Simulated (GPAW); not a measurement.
Crystal: CsI.

```
CELL_PARAMETERS angstrom
4.56670 0.00000 0.00000
0.00000 4.56670 0.00000
0.00000 0.00000 4.56670
ATOMIC_POSITIONS crystal
Cs 0.00000 0.00000 0.00000
I 0.50000 0.50000 0.50000
```

```yaml
Program: GPAW 26.7.0
Task: single point
Functional: PBE
Potentials_or_basis: GPAW PAW data sets (gpaw-data 1.2.1)
Cutoff: 600 eV
Basis: pw
k_mesh: 6 × 6 × 6
Occupations: fermi-dirac, width 0.05 eV
Spin: no spin polarisation
```

On this cell: pressure 0.8 GPa; largest force zero by symmetry; band gap on the k mesh 3.89 eV, indirect (least direct gap 3.98 eV).

The same run follows on a disturbed copy (atoms moved at random, drawn with an rms of 0.05 Å):

```
CELL_PARAMETERS angstrom
4.56670 0.00000 0.00000
0.00000 4.56670 0.00000
0.00000 0.00000 4.56670
ATOMIC_POSITIONS crystal
Cs 0.00359 0.99980 0.00891
I 0.50622 0.50069 0.49032
```

Question: What does the disturbed cell give?

Answer: The energy moves by +1.5 meV/atom; pressure 0.8 GPa; largest force 0.068 eV/Å; band gap on the k mesh 3.89 eV, indirect (least direct gap 3.98 eV).

Forces on the atoms (eV/Å):
```
Cs   0.010  0.003 -0.067
I   -0.010 -0.003  0.067
```

Caveats: spin-orbit coupling is left out, which moves the levels of the heavy elements.

A k mesh can miss the band edges.

Of two timed runs behind this (PBE single point; inputs of 2 atoms), the shorter took 26 s of wall time and the longer 2.1 min, on one thread of Arm Neoverse N1. The hosts were shared, so the times are rough.
